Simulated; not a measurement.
SiO2: opening a crack plane

SiO2, P3_121, a = 4.922 Å, c = 5.417 Å. The program: r2SCAN, PAW, 500 eV, Γ-centred 5×5×2 mesh on 18 atoms, Gaussian smearing 0.05 eV; no spin polarisation. One cut on (001) per cell of 18 atoms is opened rigidly by x, between planes of O and Si that stand 0.64 Å apart; y is the energy per area (20.979 Å², 1 eV/Å² = 16.02 J/m²).

```tsv
x (Å)	y (J/m²)
0.00	0.000
0.25	?
0.50	2.047
0.75	3.793
1.00	5.489
1.50	7.751
2.00	8.383
3.00	8.632
4.50	8.717
6.00	8.748
```

Fit the universal binding curve y = W[1 − (1 + x/l) e^(−x/l)] to the other rows, give the peak stress, and predict the missing value.

Least squares gives W = 8.88 J/m² and l = 0.484 Å. The stress dy/dx peaks at x = l with W/(e l) = 67.5 GPa, for rigid faces. At x = 0.25: x/l = 0.517, y = 0.846 J/m². The run gave 0.614 J/m², so the fit is 0.232 J/m² too high, within the rms miss on the fitted rows (0.278 J/m²): the form describes this series only roughly.

Run times: 11 of the runs behind this (r2SCAN single point; inputs of 18 atoms) took 37 s to 3.5 min of wall time each (median 94 s), on 2 threads of AMD EPYC 7R43 (Zen 3) or Arm Neoverse N1. The hosts were shared, and the program was a development build.
